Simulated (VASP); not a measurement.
Crystal: MgO2.

```
Mg O
1.0
     4.82861    0.00000    0.00000
     0.00000    4.82861    0.00000
     0.00000    0.00000    4.82861
Mg O
4 8
Direct
  0.00000 0.00000 0.00000
  0.50000 0.00000 0.50000
  0.50000 0.50000 0.00000
  0.00000 0.50000 0.50000
  0.58942 0.91058 0.08942
  0.91058 0.08942 0.58942
  0.08942 0.58942 0.91058
  0.41058 0.41058 0.41058
  0.58942 0.58942 0.58942
  0.91058 0.41058 0.08942
  0.08942 0.91058 0.41058
  0.41058 0.08942 0.91058
```

The cell is a database's computed one.

Base run:

- Program: VASP 6.6.1
- Functional: PBE
- Potentials or basis: VASP PAW PBE potentials, release 54 (Mg, O)
- Cutoff: 520 eV
- k mesh: 6 × 6 × 6
- Occupations: fermi-dirac, width 0.05 eV
- Spin: no spin polarisation

Its results: band gap on the k mesh 3.95 eV, indirect (least direct gap 4.08 eV); pressure 5.3 GPa; largest force 0.086 eV/Å.

Question: The run is repeated on the same cell with these changes: potentials or basis from VASP PAW PBE potentials, release 54 (Mg, O) to VASP PAW PBE potentials, release 64 (Mg, O_s); cutoff from 520 eV to 400 eV. What comes out?

Answer: Band gap on the k mesh 3.90 eV, indirect (least direct gap 4.03 eV); pressure 6.3 GPa; largest force 0.519 eV/Å.

Cost: two timed runs behind this (PBE band structure; inputs of 12 atoms) took 2.2 min of wall time each, on one MPI rank of Intel Xeon Platinum 8488C (Sapphire Rapids). Launch command: `mpirun -np 1 vasp_std > vasp.out`. The hosts were shared with other jobs.
